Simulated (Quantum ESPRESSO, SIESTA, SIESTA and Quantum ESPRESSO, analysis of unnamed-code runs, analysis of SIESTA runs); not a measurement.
## AlN (F-43m):V_N, a ladder of methods on one cell (SIESTA and Quantum ESPRESSO)

We place the charge-transition levels of V_N in AlN (F-43m) with atom-centred orbitals, then repeat the energies at other levels of method to see what holds. Model: a cell of 54 host atoms with 1 N taken out.

Method: SIESTA numerical-orbital DFT, PBEsol, DZP basis, PseudoDojo 0.4.1 potentials converted to PSML; charged supercells in a uniform background, point-charge correction with alignment at far sites, in SIESTA and Quantum ESPRESSO.

This is a report of a sequence of runs, with most program output left out.

The structure was built from a prototype and need not be the compound's stable phase.

**1. Starting point**

The cell holds 53 atoms: 27 Al and 26 N. Cell: a = 9.317 Å, b = 9.317 Å, c = 9.317 Å, α = 60.0°, β = 60.0°, γ = 60.0°. It derives from AlN (space group F-43m). Nearest the centre at fractional (0.417, 0.417, 0.417): Al28 at 1.90 Å, Al32 at 1.90 Å, Al44 at 1.90 Å, Al27 at 1.90 Å, N24 at 3.11 Å, N12 at 3.11 Å, N31 at 3.11 Å, N16 at 3.11 Å.

Coordinates:

```
CELL_PARAMETERS angstrom
0.00005 6.58810 6.58810
6.58810 0.00005 6.58810
6.58810 6.58810 0.00005
ATOMIC_POSITIONS crystal
Al 0.00000 0.00000 0.00000
N 0.08333 0.08333 0.08333
Al 0.00000 0.00000 0.33333
N 0.08333 0.08333 0.41667
Al 0.00000 0.00000 0.66667
N 0.08333 0.08333 0.75000
Al 0.00000 0.33333 0.00000
N 0.08333 0.41667 0.08333
Al 0.00000 0.33333 0.33333
N 0.08333 0.41667 0.41667
Al 0.00000 0.33333 0.66667
N 0.08333 0.41667 0.75000
Al 0.00000 0.66667 0.00000
N 0.08333 0.75000 0.08333
Al 0.00000 0.66667 0.33333
N 0.08333 0.75000 0.41667
Al 0.00000 0.66667 0.66667
N 0.08333 0.75000 0.75000
Al 0.33333 0.00000 0.00000
N 0.41667 0.08333 0.08333
Al 0.33333 0.00000 0.33333
N 0.41667 0.08333 0.41667
Al 0.33333 0.00000 0.66667
N 0.41667 0.08333 0.75000
Al 0.33333 0.33333 0.00000
N 0.41667 0.41667 0.08333
Al 0.33333 0.33333 0.33333
Al 0.33333 0.33333 0.66667
N 0.41667 0.41667 0.75000
Al 0.33333 0.66667 0.00000
N 0.41667 0.75000 0.08333
Al 0.33333 0.66667 0.33333
N 0.41667 0.75000 0.41667
Al 0.33333 0.66667 0.66667
N 0.41667 0.75000 0.75000
Al 0.66667 0.00000 0.00000
N 0.75000 0.08333 0.08333
Al 0.66667 0.00000 0.33333
N 0.75000 0.08333 0.41667
Al 0.66667 0.00000 0.66667
N 0.75000 0.08333 0.75000
Al 0.66667 0.33333 0.00000
N 0.75000 0.41667 0.08333
Al 0.66667 0.33333 0.33333
N 0.75000 0.41667 0.41667
Al 0.66667 0.33333 0.66667
N 0.75000 0.41667 0.75000
Al 0.66667 0.66667 0.00000
N 0.75000 0.75000 0.08333
Al 0.66667 0.66667 0.33333
N 0.75000 0.75000 0.41667
Al 0.66667 0.66667 0.66667
N 0.75000 0.75000 0.75000
```

Known beforehand: the electronic dielectric constant, 4.61, and the static one, 8.37, from a response run on this crystal (DFPT, PBEsol, Quantum ESPRESSO) at that run's own cell.

The cell's shortest repeat is 9.3 Å.

The primitive cell was relaxed at this level beforehand, to 21.18 Å³.

The defect-free supercell was relaxed beforehand, from displaced atoms: they ended at most 0.01 Å from the sites they started about, so the symmetric structure holds.

**2. Band edges**

Levels are counted from the valence top, which comes from the unit cell, dense mesh; the energy of the host comes from the defect-free supercell at the defects' own k-points, so that the host's part of the sampling error cancels.

File host.fdf:

```
SystemName                      AlN
SystemLabel                     host
NumberOfSpecies                 2
NumberOfAtoms                   2
%block ChemicalSpeciesLabel
  1   13 Al
  2    7 N
%endblock ChemicalSpeciesLabel
LatticeConstant                 1.0 Ang
%block LatticeVectors
     0.000017000     2.196033000     2.196033000
     2.196033000     0.000017000     2.196033000
     2.196033000     2.196033000     0.000017000
%endblock LatticeVectors
AtomicCoordinatesFormat         Fractional
%block AtomicCoordinatesAndAtomicSpecies
     0.000000228     0.000000228     0.000000228  1
     0.250000057     0.250000057     0.250000057  2
%endblock AtomicCoordinatesAndAtomicSpecies
%block kgrid.MonkhorstPack
   12   0   0  0.00
    0  12   0  0.00
    0   0  12  0.00
%endblock kgrid.MonkhorstPack
XC.Functional                   GGA
XC.Authors                      PBEsol
PAO.BasisSize                   DZP
PAO.EnergyShift                 0.005 Ry
Mesh.Cutoff                     300 Ry
OccupationFunction              FD
ElectronicTemperature           0.01 eV
MaxSCFIterations                150
SCF.MustConverge                true
SCF.Mixer.Method                Pulay
SCF.Mixer.Weight                0.2
SCF.Mixer.History               10
SCF.DM.Tolerance                1.0e-4
SCF.H.Tolerance                 1.0e-3 eV
WriteForces                     true
Charge.Mulliken                 end
```

The run is started by

```bash
$ OMP_NUM_THREADS=1 siesta host.fdf > host.out
```

Elapsed: 35 s, on 1 MPI rank of Arm Neoverse V2, shared host; peak memory 0.21 GiB.

The gap at this level is 3.14 eV.

Test of the sampling: at one point at (¼, ¼, ¼) the host's energy lies 54 meV an atom above its value on the primitive cell's dense mesh, too far, so all defect runs take a 2×2×2 mesh.

**3. Relaxing each charge state**

Each state starts from the atoms near the defect displaced at random, so that no symmetry of the ideal site is imposed. An odd electron count needs spin polarisation, and the total moment is held fixed to keep the state apart from its neighbours in spin. Basis functions without a nucleus stand at the vacant site, for electrons that may collect there. Charge 0 is shown in full.

File defect.fdf:

```
SystemName                      Al27N26
SystemLabel                     defect
NumberOfSpecies                 3
NumberOfAtoms                   54
%block ChemicalSpeciesLabel
  1   13 Al
  2    7 N
  3   -7 N_ghost
%endblock ChemicalSpeciesLabel
LatticeConstant                 1.0 Ang
%block LatticeVectors
     0.000051000     6.588099000     6.588099000
     6.588099000     0.000051000     6.588099000
     6.588099000     6.588099000     0.000051000
%endblock LatticeVectors
AtomicCoordinatesFormat         Fractional
%block AtomicCoordinatesAndAtomicSpecies
     0.000000076     0.000000076     0.000000076  1
     0.083333352     0.083333352     0.083333352  2
     0.000000076     0.000000076     0.333333409  1
     0.083333352     0.083333352     0.416666686  2
     0.000000076     0.000000076     0.666666743  1
     0.076908377     0.085025498     0.751304205  2
     0.000000076     0.333333409     0.000000076  1
     0.083333352     0.416666686     0.083333352  2
     0.000000076     0.333333409     0.333333409  1
     0.087749762     0.418779263     0.415883927  2
     0.004968178     0.335657453     0.662339001  1
     0.080917177     0.411860081     0.754746027  2
     0.000000076     0.666666743     0.000000076  1
     0.080453346     0.754640870     0.078832289  2
    -0.005318954     0.665342325     0.334998945  1
     0.077097308     0.754023553     0.417578261  2
     0.002836066     0.661366337     0.670934294  1
     0.087209720     0.752835252     0.744193409  2
     0.333333409     0.000000076     0.000000076  1
     0.416666686     0.083333352     0.083333352  2
     0.333333409     0.000000076     0.333333409  1
     0.410292958     0.084980965     0.417786155  2
     0.328957998     0.002238152     0.663788105  1
     0.419440750     0.078641084     0.747350290  2
     0.333333409     0.333333409     0.000000076  1
     0.411358413     0.421836707     0.084560938  2
     0.338040944     0.334113935     0.327445256  1
     0.339819498     0.331932191     0.664689780  1
     0.414501787     0.422639366     0.745861041  2
     0.328962288     0.671925434    -0.002729098  1
     0.410555800     0.752987759     0.086691310  2
     0.329083506     0.670706596     0.330032851  1
     0.413941709     0.752604751     0.412069422  2
     0.336813751     0.670668732     0.662065652  1
     0.416666686     0.750000019     0.750000019  2
     0.666666743     0.000000076     0.000000076  1
     0.744872154     0.086692624     0.087255471  2
     0.672926567    -0.003929785     0.332526819  1
     0.750398652     0.077550520     0.421538885  2
     0.670157003    -0.005874470     0.669867106  1
     0.756029475     0.082277921     0.745543008  2
     0.665005583     0.328848910     0.005887668  1
     0.745712500     0.422589477     0.083699160  2
     0.667180274     0.327022070     0.336822380  1
     0.750284429     0.422719277     0.412863049  2
     0.665089355     0.328487874     0.667532436  1
     0.750000019     0.416666686     0.750000019  2
     0.667677928     0.661625122    -0.001378597  1
     0.752972894     0.749767687     0.086703974  2
     0.667880699     0.663416108     0.329688853  1
     0.750000019     0.750000019     0.416666686  2
     0.666666743     0.666666743     0.666666743  1
     0.750000019     0.750000019     0.750000019  2
     0.416666686     0.416666686     0.416666686  3
%endblock AtomicCoordinatesAndAtomicSpecies
%block kgrid.MonkhorstPack
    2   0   0  0.50
    0   2   0  0.50
    0   0   2  0.50
%endblock kgrid.MonkhorstPack
XC.Functional                   GGA
XC.Authors                      PBEsol
PAO.BasisSize                   DZP
PAO.EnergyShift                 0.005 Ry
Mesh.Cutoff                     300 Ry
Spin                            polarized
%block DM.InitSpin
    27   0.200
    28   0.200
    31   0.200
    32   0.200
    44   0.200
%endblock DM.InitSpin
Spin.Fix                        true
Spin.Total                      1.0
OccupationFunction              FD
ElectronicTemperature           0.01 eV
MaxSCFIterations                150
SCF.MustConverge                true
SCF.Mixer.Method                Pulay
SCF.Mixer.Weight                0.1
SCF.Mixer.History               10
SCF.DM.Tolerance                3.0e-4
SCF.H.Tolerance                 3.0e-3 eV
WriteForces                     true
Charge.Mulliken                 end
SaveRho                         true
SaveElectrostaticPotential      true
Charge.Hirshfeld                end
Charge.Voronoi                  end
MD.TypeOfRun                    Broyden
MD.Steps                        90
MD.MaxForceTol                  0.04 eV/Ang
MD.MaxDispl                     0.15 Ang
WriteCoorStep                   true
AtomCoorFormatOut               Fractional
%block Geometry.Constraints
  atom [54]
%endblock Geometry.Constraints
```

The run is started by

```bash
$ OMP_NUM_THREADS=1 siesta defect.fdf > defect.out
```

Run time: 71 min. Hardware: 1 MPI rank; peak memory 1.6 GiB.

The steps and moves of this run count from the displaced start.

The steps of the relaxation:

```tsv
step	energy less that of the first step (eV)	largest force (eV/Å)
0	0.0000	1.6664
1	-0.5072	0.7114
2	-0.6407	0.2455
3	-0.6615	0.1463
4	-0.6754	0.1281
5	-0.6831	0.1095
6	-0.6916	0.0528
7	-0.6942	0.0324
```

The atoms that moved most (Å):

```tsv
atom	dx	dy	dz	length
N12	-0.008	-0.014	0.054	0.056
N49	-0.022	-0.048	-0.018	0.056
N22	-0.005	0.027	0.045	0.053
N31	-0.046	0.008	0.025	0.053
Al11	0.010	-0.004	-0.051	0.052
Al38	0.025	-0.041	-0.020	0.052
Al48	0.045	0.003	0.024	0.051
Al27	0.048	-0.008	-0.015	0.051
```

Neighbours of the ideal centre at the end:

```tsv
atom	distance (Å)
Al27	1.890
Al28	1.900
Al44	1.904
Al32	1.911
N33	3.087
N22	3.087
N43	3.091
N12	3.095
N29	3.099
N45	3.101
N10	3.106
N24	3.109
N26	3.113
N31	3.116
N39	3.118
N16	3.118
```

Energies on the run's own zero. States near gap, by row:

```tsv
spin	k	band	energy (eV)	filled by count
up	0	102	-8.63	1
up	0	103	-8.418	1
up	0	104	-8.416	1
up	0	105	-8.37	1
up	0	106	-4.746	1
up	0	107	-4.365	0
up	0	108	-4.24	0
up	0	109	-4.048	0
up	0	110	-3.997	0
up	1	102	-8.644	1
up	1	103	-8.598	1
up	1	104	-8.455	1
up	1	105	-8.024	1
up	1	106	-5.032	1
up	1	107	-4.697	0
up	1	108	-4.56	0
up	1	109	-4.404	0
up	1	110	-3.675	0
down	0	101	-8.628	1
down	0	102	-8.623	1
down	0	103	-8.412	1
down	0	104	-8.41	1
down	0	105	-8.212	1
down	0	106	-4.532	0
down	0	107	-4.088	0
down	0	108	-4.07	0
down	0	109	-3.926	0
down	1	101	-8.699	1
down	1	102	-8.638	1
down	1	103	-8.589	1
down	1	104	-8.448	1
down	1	105	-7.87	1
down	1	106	-4.836	0
down	1	107	-4.547	0
down	1	108	-4.281	0
down	1	109	-4.262	0
```

Spin density in the ac plane at fractional y = 0.417, through the centre, with atoms of N within 0.45 Å of it.

Values in units of 1e-2 e/Å³, 13 rows by 16 columns, each cell a mean:
```
 0.1  0.0  0.0  0.1  0.2  0.3  0.3  0.2  0.1  0.1  0.1  0.0  0.0  0.2  0.4  0.4
 0.2  0.0  0.0  0.0  0.1  0.2  0.3  0.2  0.1  0.1  0.0  0.0  0.0  0.1  0.2  0.3
-0.2 -0.1  0.1  0.0  0.0  0.1  0.3  0.2  0.1  0.1  0.0 -0.1  0.0  0.0  0.1  0.1
 0.0  0.5  0.5  0.0  0.1  0.1  0.9  0.7  0.1  0.0  0.0  0.0 -0.1  0.0  0.0  0.0
 0.0  0.1  0.1  0.2  0.5  0.5  0.3  0.2  0.1  0.1  0.1  0.0  0.0  0.0  0.1  0.1
 0.0  0.0  0.1  0.5  1.0  1.4  1.4  0.9  0.4  0.1  0.1  0.0  0.0  0.1  0.1  0.1
 0.1  0.3  0.1  0.5  0.9  0.7  0.7  1.2  1.1  0.4  0.1  0.4  0.1  0.1  0.2  0.1
 0.3  0.7  0.8  0.3  1.2  1.0  0.1  0.3  1.3  1.0  0.2  1.1  0.5  0.3  0.3  0.3
 0.2  0.1  0.3  0.2  1.1  2.0  1.3  0.6  1.1  1.2  0.4  0.1  0.2  0.1  0.2  0.3
 0.1  0.0  0.0  0.1  0.3  0.8  1.2  0.9  0.9  0.9  0.4  0.1  0.0  0.0  0.1  0.2
 0.0  0.0  0.0  0.0  0.1  0.2  0.3  0.2  0.3  0.3  0.1  0.1  0.1  0.0  0.0  0.0
 0.0 -0.1  0.0  0.0  0.0  0.2  1.0  0.6  0.1  0.0  0.1  0.7  0.2  0.0  0.0  0.0
 0.0  0.0 -0.1  0.0  0.1  0.2  0.3  0.2  0.0  0.0  0.0  0.1 -0.2  0.0  0.2  0.1
```
Columns run along a (9.3 Å), rows up along c (9.3 Å). Atoms in or near the plane, at fractional coordinates: N at (0.08, 0.08), N at (0.08, 0.42), N at (0.08, 0.75), N at (0.42, 0.08), N at (0.42, 0.75), N at (0.75, 0.08), N at (0.75, 0.42), N at (0.75, 0.75).

Valence density in the ac plane at fractional y = 0.417, through the centre, with atoms of N within 0.45 Å of it. It is the smooth field of the valence electrons, not physical close to the nuclei.

Values in e/Å³, 13 rows by 16 columns, each cell a mean:
```
0.2 0.3 0.4 0.3 0.2 0.2 0.3 0.3 0.3 0.2 0.1 0.2 0.3 0.3 0.2 0.1
0.5 0.4 0.1 0.1 0.2 0.5 0.5 0.2 0.1 0.2 0.4 0.5 0.3 0.1 0.1 0.3
1.8 2.3 0.8 0.2 0.2 1.2 2.5 1.3 0.3 0.2 0.7 2.4 1.8 0.4 0.1 0.4
1.2 2.6 2.1 0.5 0.2 0.7 2.3 2.6 0.8 0.2 0.4 1.8 2.8 1.3 0.3 0.2
0.2 0.6 0.7 0.4 0.2 0.2 0.5 0.7 0.5 0.2 0.1 0.3 0.7 0.6 0.3 0.1
0.3 0.2 0.1 0.1 0.1 0.2 0.2 0.1 0.1 0.2 0.3 0.3 0.2 0.1 0.1 0.2
1.4 1.5 0.4 0.1 0.1 0.2 0.2 0.1 0.1 0.2 0.6 1.7 1.1 0.2 0.1 0.4
1.7 3.0 1.8 0.4 0.2 0.2 0.2 0.2 0.2 0.2 0.6 2.4 2.9 1.1 0.2 0.3
0.4 1.2 1.2 0.5 0.2 0.2 0.2 0.2 0.2 0.2 0.2 0.6 1.4 0.9 0.3 0.2
0.2 0.2 0.2 0.2 0.2 0.2 0.2 0.1 0.1 0.2 0.2 0.2 0.2 0.2 0.2 0.2
0.9 0.7 0.2 0.1 0.2 0.7 0.9 0.3 0.1 0.2 0.5 1.0 0.5 0.1 0.1 0.3
2.0 2.8 1.3 0.3 0.2 1.2 2.8 2.0 0.4 0.2 0.7 2.7 2.5 0.7 0.2 0.4
0.7 2.1 1.8 0.5 0.2 0.5 1.7 2.2 0.8 0.2 0.3 1.2 2.2 1.2 0.3 0.2
```
Columns run along a (9.3 Å), rows up along c (9.3 Å). Atoms in or near the plane, at fractional coordinates: N at (0.08, 0.08), N at (0.08, 0.42), N at (0.08, 0.75), N at (0.42, 0.08), N at (0.42, 0.75), N at (0.75, 0.08), N at (0.75, 0.42), N at (0.75, 0.75).

The states that were run, at 2×2×2 shifted by half a step, on 1 MPI rank of Arm Neoverse V2, shared host:

```tsv
charge	moment (μB)	outcome	structures computed	largest displacement of a host atom from its site (Å)	lowest empty less highest filled level (eV)	time
+1	0	converged	7	0.06	2.96	34 min
−1	0	converged	13	0.09	-0.04	60 min
0	1	converged	8	0.03	-0.09	71 min
+3	0	converged	10	0.37	1.23	59 min
+2	1	converged	9	0.21	0.50	89 min
```

At charge −1 and 0 filled and empty levels, counted over both spins and all k-points, touch or overlap: the last carrier shares a level or a band, or the held moment keeps an electron of one spin above an empty level of the other.

Against the host's sites the lattice moves most at charge +3 (0.37 Å); the smallest move among the states is 0.03 Å.

**4. Corrections and levels**

A charged cell interacts with its images and the background. The point-charge term, screened by the static dielectric constant, takes that out, and the potential far from the defect is aligned with the host's. Chemical potentials: Al (fcc) and N (N2 molecule), run alike.

By state, in eV; the first energy still holds the atoms taken out or put in:

```tsv
charge	moment (μB)	energy over the host, electrons at the valence top	point-charge term	potential shift at far sites	its spread	correction
−1	0	290.255	0.299	0.146	0.046	0.153
0	1	286.729	0.000	-	-	0.000
+1	0	283.231	0.299	-0.008	0.041	0.292
+2	1	282.386	1.197	-0.090	0.102	1.017
+3	0	281.433	2.694	-0.178	0.179	2.159
```

Potentials at atomic sites for charge −1, some of the atoms; distances and the model charge refer to the site on which the defect was built:

```tsv
atom	distance from that site (Å)	potential less the host's (eV)	point-charge model (eV)
Al27	1.838	0.330	0.359
N22	3.072	0.203	0.022
N10	3.122	0.025	0.016
N31	3.135	-0.003	0.014
Al23	3.638	0.058	-0.044
Al30	3.640	0.066	-0.044
N49	4.393	0.012	-0.101
Al25	4.784	0.031	-0.083
N51	5.368	0.127	-0.101
N20	5.376	0.006	-0.101
Al36	5.704	0.032	-0.123
```

Over the charge states the far sites scatter by a standard deviation of up to 0.18 eV about the model, a measure of how poorly the alignment is known.

Limit set by the element alone; other compounds of these elements are not counted. Chemical potentials from the elements' reference states: Al 0.00 eV, N -3.28 eV. Formation energy by charge state (Al-rich; gap 3.14 eV):

```tsv
charge	at valence top (eV)	at conduction bottom (eV)	correction included (eV)
+3	-0.25	9.17	2.16
+2	-0.44	5.84	1.02
+1	-0.32	2.82	0.29
0	2.88	2.88	0.00
−1	6.56	3.42	0.15
```

Fermi level (eV), lowest formation energy (eV) and a bar from the least value:
```
     0.00      -0.44 
     0.29      -0.04 ####
     0.57       0.25 ######
     0.86       0.53 #########
     1.14       0.82 ############
     1.43       1.10 ##############
     1.71       1.39 #################
     2.00       1.68 ###################
     2.28       1.96 ######################
     2.57       2.25 #########################
     2.86       2.53 ###########################
     3.14       2.82 ##############################
```

Limit set by the element alone; other compounds of these elements are not counted. Chemical potentials from the elements' reference states: N 0.00 eV, Al -3.28 eV. Formation energies (N-rich), with the Fermi level at the valence top and at the conduction bottom (gap 3.14 eV):

```tsv
charge	at valence top (eV)	at conduction bottom (eV)	correction included (eV)
+3	3.03	12.45	2.16
+2	2.84	9.12	1.02
+1	2.96	6.10	0.29
0	6.16	6.16	0.00
−1	9.84	6.70	0.15
```

```json
{"Fermi level (eV)": "0.00", "lowest formation energy (eV)": "2.84"}
{"Fermi level (eV)": "0.29", "lowest formation energy (eV)": "3.24"}
{"Fermi level (eV)": "0.57", "lowest formation energy (eV)": "3.53"}
{"Fermi level (eV)": "0.86", "lowest formation energy (eV)": "3.81"}
{"Fermi level (eV)": "1.14", "lowest formation energy (eV)": "4.10"}
{"Fermi level (eV)": "1.43", "lowest formation energy (eV)": "4.38"}
{"Fermi level (eV)": "1.71", "lowest formation energy (eV)": "4.67"}
{"Fermi level (eV)": "2.00", "lowest formation energy (eV)": "4.96"}
{"Fermi level (eV)": "2.28", "lowest formation energy (eV)": "5.24"}
{"Fermi level (eV)": "2.57", "lowest formation energy (eV)": "5.53"}
{"Fermi level (eV)": "2.86", "lowest formation energy (eV)": "5.81"}
{"Fermi level (eV)": "3.14", "lowest formation energy (eV)": "6.10"}
```

So at this level: (+3/+2) at -0.19 eV (0.95 without the correction), (+2/+1) at 0.12 eV (0.84 without the correction), (+1/0) at 3.21 eV (3.50 without the correction) and (0/−1) at 3.68 eV (3.53 without the correction), in a gap of 3.14 eV. (+3/+2), (+1/0) and (0/−1) lie outside the gap, so the charge beyond is not the lowest at any Fermi level in the gap, within the error of the correction.

(Part 1 of 2 ends here.)

[Logs are printed without paths, hosts, clocks, repeated set-up lines and the standing remarks that a program may print on its own settings, such as how far it seeks lower states.]

[Hosts, paths, dates, database ids (printed as entryN), source tags and the programs' standing remarks are cut or masked in the printed files.]

[For some hosts the program warned that the k-mesh of the response run may be too coarse for force constants and the static dielectric constant; such warnings are not shown here.]

[Charge tables in the logs are Mulliken or Hirshfeld populations, whose sizes and signs can differ; where basis functions stand at a vacancy, SIESTA counts their charge against the missing atom's valence.]

[In relaxation paths of CP2K, step 0 can be the structure after the first move, since the trajectory file begins there, and the last row can be the final structure solved once more.]

[This study's Quantum ESPRESSO runs used version 7.5.]
